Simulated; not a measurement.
# 4 guesses for GePd and where they end

These are results of DFT PBE, scalar-relativistic, plane waves, PAW, not measurements. Settings: cutoff 420 eV, Γ-centred meshes spaced at most about 0.3 Å⁻¹, and about 0.25 Å⁻¹ or finer for metals (2π included), Gaussian smearing. No spin polarisation in the final relaxations.

Each guess was relaxed in cell and atoms at zero pressure, within the symmetry of its start. All energies are static (0 K, no zero-point motion). Coordination counts Ge atoms around Pd (those within 1.25 times the shortest such distance or 1.15 times the sum of covalent radii).

```
guess                   made from  start group  V start (Å³/atom)          end group  V end (Å³/atom)  coordination at the end  gap on mesh (eV)  E over the lowest end (meV/atom)
    1                     WN type        P-6m2               13.8                  ?                ?                        ?                 ?                                 ?
    2                     WN type        Fm-3m               13.8  Fm-3m (rock salt)             17.7                     Pd 6                 0                               337
    3                 random cell       P6/mmm               18.9             P6/mmm             17.7                     Pd 2                 0                               435
    4  a cell as deposited in COD         Pnma               15.7         Pnma (MnP)             16.6                     Pd 6                 0                                 0
```

Guess 1 as it starts:

```xyz
2
Lattice="3.1939 0.0000 0.0000 -1.5969 2.7660 0.0000 0.0000 0.0000 3.1276" Properties=species:S:1:pos:R:3 pbc="T T T"
Ge    0.0000    1.8440    1.5638
Pd    0.0000    0.0000    0.0000
```

Problem. Fill in the missing row: what does this guess relax into, and where does it rank?

Solution. It ends in the tungsten carbide type, space group P-6m2 (No. 187), with a = 3.737 Å, c = 2.908 Å, 17.6 Å³/atom and no gap; its coordination is Pd 6. It lies 189 meV/atom over the lowest end, above guess 4 and below guess 2. Counting Ge atoms around Pd, this end and the lowest (guess 4) both have Pd 6.

```cif
data_structure
_symmetry_space_group_name_H-M 'P-6m2'
_symmetry_Int_Tables_number 187
_cell_length_a 3.7374
_cell_length_b 3.7374
_cell_length_c 2.9082
_cell_angle_alpha 90.000
_cell_angle_beta 90.000
_cell_angle_gamma 120.000
_cell_volume 35.18
loop_
_atom_site_label
_atom_site_type_symbol
_atom_site_symmetry_multiplicity
_atom_site_Wyckoff_symbol
_atom_site_fract_x
_atom_site_fract_y
_atom_site_fract_z
_atom_site_occupancy
Ge1 Ge 1 b 0.00000 0.00000 0.50000 1
Pd1 Pd 1 e 0.66667 0.33333 0.00000 1
```

Energies over the elements count from the elements' standard structures at the same level, with no fitted energy shifts.

Problem. Is the lowest end bound against the elements?

Solution. Yes: its formation energy is −0.46 eV/atom. It lies below the elements, which doesn't yet make it stable against other compounds or structures.

Cells relaxed within their symmetry can be saddle points. Some structure types and database cells were kept out of the candidates from the start, so a known form may be missing.

Timing: 4 of the runs behind this (PBE cell relaxation; inputs of 2 to 8 atoms) took 45 s to 4.5 min of wall time each, on one thread of Intel Xeon Platinum 8259CL (Skylake/Cascade Lake). Launch command: `dft run input.yaml --threads 1 --pin off --max-ram 2560MiB --backend cpu --events-out ev --progress --plain --runs-dir out`. The hosts were shared with other jobs. The program was a development build.
